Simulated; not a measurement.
**TaS2: settings compared**

Input:

```yaml
crystal:
  lattice:
    - [3.3554081, 0.0, 0.0]
    - [-1.67770405, 2.90587049, 0.0]
    - [0.0, 0.0, 12.24815083]
  atoms:
    - { symbol: Ta, position: [0.0, 0.0, 0.25] }
    - { symbol: Ta, position: [0.0, 0.0, 0.75] }
    - { symbol: S, position: [0.33333, 0.66667, 0.1212] }
    - { symbol: S, position: [0.66666, 0.33333, 0.6212] }
    - { symbol: S, position: [0.33333, 0.66667, 0.3788] }
    - { symbol: S, position: [0.66667, 0.33334, 0.8788] }
  symmetry: { tolerance: 0.0003 }
kpoints:
  mp_grid: { grid: [6, 6, 2], shift: [0, 0, 0] }
magnetization:
  spin_polarized: false
scf:
  occupations: { method: fermi_dirac, width: 0.0187 }
hamiltonian:
  pseudopotentials: { kind: paw }
  xc: r2scan
basis:
  ecutwfc: 500
output:
  forces: true
  stress: true
  eigenvalues: true
```

Launch command:

```bash
dft run input.yaml --threads 1 --pin off --max-ram 2560MiB --backend cpu --events-out ev --progress --plain --runs-dir out
```

Origin of the cell: a database entry, scaled a little.

Output of this run (shortened):

```
Warning: the atoms were moved onto the symmetric positions of the space group found under crystal.symmetry.tolerance 3.0e-4 (fractional; no operation is sought that the atoms, as they stand i […]
Pseudopotentials: kind: paw
Pseudopotential: Ta, paw, valence charge 13, recommended cutoff 500 eV (meta_gga), Ta.paw
Pseudopotential: S, paw, valence charge 6, recommended cutoff 500 eV (meta_gga), S.paw
Functional definition: r2SCAN
  exchange = r2scan_x(k0 = k0, k1 = k1, a1 = a1)
  correlation = r2scan_c
Crystal: 6 atoms, lattice volume = 119.424 Å³
Basis set: ecut = 500 eV, 3021 PW (Γ), exchange–correlation on 100×100×360 points (64 copies of the dense FFT grid, shifted against one another)
Bands: 31, of which v1, the nominal top of the filled ones, is band 25 counted from 1 (24 counted from 0)
Symmetry: 24 space group operations
[… 8 lines left out …]
Initial density: superposition of atomic densities (neutral atoms: chi_scale 0, normalization atom), corrected by the library's trained network
Functional: x = r2scan, c = r2scan; τ floored in thin density (d = 2e-4 eV/Å³)
SCF iter   1: F=—  HF=-23518.883688 eV  Δρ=6.02e-3  dr2=3.63e-2  dr2_τ=8.30e-2
SCF iter   2: F=—  HF=-23518.978851 eV  Δρ=2.15e-3  dr2=8.78e-3  dr2_τ=1.56e-4  defer=18
SCF iter   3: F=—  HF=-23518.978474 eV  Δρ=9.93e-4  dr2=2.07e-3  dr2_τ=2.10e-4  defer=4
SCF iter   4: F=—  HF=-23518.978192 eV  Δρ=3.16e-4  dr2=1.43e-4  dr2_τ=1.10e-5  defer=4
SCF iter   5: F=—  HF=-23518.978200 eV  Δρ=1.08e-4  dr2=2.90e-5  dr2_τ=7.70e-7  defer=4
SCF iter   6: F=—  HF=-23518.978213 eV  Δρ=3.26e-5  dr2=1.56e-6  dr2_τ=4.20e-8  defer=4
SCF iter   7: F=-23518.978214 eV  HF=-23518.978214 eV  Δρ=7.95e-6  dr2=7.64e-8  dr2_τ=7.09e-9
SCF 1 converged in 7 iterations: F = -23518.978214 eV  dr2 = 7.64e-8
SCF converged after 7 iterations
Free energy (F): -23518.978214 eV
Harris-Foulkes:  -23518.978214 eV  (|F-HF|=5.97e-8)
Internal energy: -23518.971708 eV  (E = F + TS)
E sigma→0 (E₀):  -23518.974961 eV
Entropy (-TS):   -0.006506 eV (-1.084 meV/atom)
Fermi energy:    9.167065 eV
--- Per-component energies (eV) ---
  E_band       = -438.717352
  E_kinetic    = 1157.310194
  E_local      = -2872.349577  (includes V_loc(G=0)·N_el)
  E_nonlocal   = 141.154595
  E_hartree    = 1088.451321
  E_xc         = -775.295647
  E_vxc        = -820.637128  (∫ρ·V_xc dr)
  E_paw        = -19283.276816  (= ΣΔE_a)
  E_vpaw       = -260.740027  (= ΣTr[D̂ρ^β])
  E_aug_tail   = 0.000170  (compensation charges beyond the density's cutoff)
  E_vtau       = 39.633287  (kinetic-family band-sum trace: ∫τ·v_τ [+ j·A + Jᵃ·Aᵃ] dr)
  E_ewald      = -2973.014323
  E_core_change = -1.951628  (= ΣΔE_core)
  E_smearing   = -0.006506  (= −TS)
  Σ components = -23518.978214   (vs F -23518.978214, Δ=0.00e0)
--- Forces (eV/Å), atoms counted from 1 ---
  atom   1  Ta     0.000000    -0.000000     0.000000
  atom   2  Ta    -0.000000     0.000000     0.000000
  atom   3  S      0.000000    -0.000000     0.557259
  atom   4  S      0.000000     0.000000     0.557259
  atom   5  S      0.000000    -0.000000    -0.557259
  atom   6  S      0.000000     0.000000    -0.557259
  max |Σ_I F_I| component: 1.11e-16 eV/Å
--- Stress (GPa, compression-positive) ---
       -3.417767       0.000000       0.000000
        0.000000      -3.417767       0.000000
        0.000000       0.000000      -3.554440
  P = ⅓ Tr σ = -3.4633 GPa (-34.633 kbar)
```

The same input was run again with these changes:

1. `basis.ecutwfc` 500 → "700 eV"; `hamiltonian.hubbard` default → { sites: [{ species: Ta, l: d, u_eff: 2.0 }], double_counting: fll }
2. `scf.eigensolver.kind` default → davidson; `scf.initial_density.chi_scale` default → 0.0
3. `kpoints.mp_grid.shift` [0, 0, 0] → [0.5, 0.5, 0.5]
4. `total_charge` default → 0.5; `scf.max_iter` default → 50

| run | end | SCF iterations | P (GPa) | max force component (eV/Å) | moment (μB) | ΔE(σ→0) (meV/atom) |
| --- | --- | --- | --- | --- | --- | --- |
| base | converged | 7 | -3.46 | 0.557 | – | 0 |
| 1 | converged | 9 | -2.54 | 0.499 | – | – |
| 2 | converged | 9 | -3.46 | 0.557 | – | 0.00 |
| 3 | converged | 7 | -3.46 | 0.663 | – | -5.35 |
| 4 | converged | 9 | – | 0.502 | – | – |

Energies are compared only where functional, datasets, charge and starting cell are the same.


Caveats of the base run: no moments, though an odd count or open d shells may carry them; no spin-orbit coupling, though heavy elements are present; the k mesh is coarse if the cell is a metal.

Run 3: the k mesh keeps only part of the crystal's symmetry.
Run 4: charged cell with a uniform background, whose pressure depends on convention.

The base run ran for 11 s on 1 thread of Arm Neoverse V1 (shared host), peak memory 0.59 GiB, from the program's own first density.
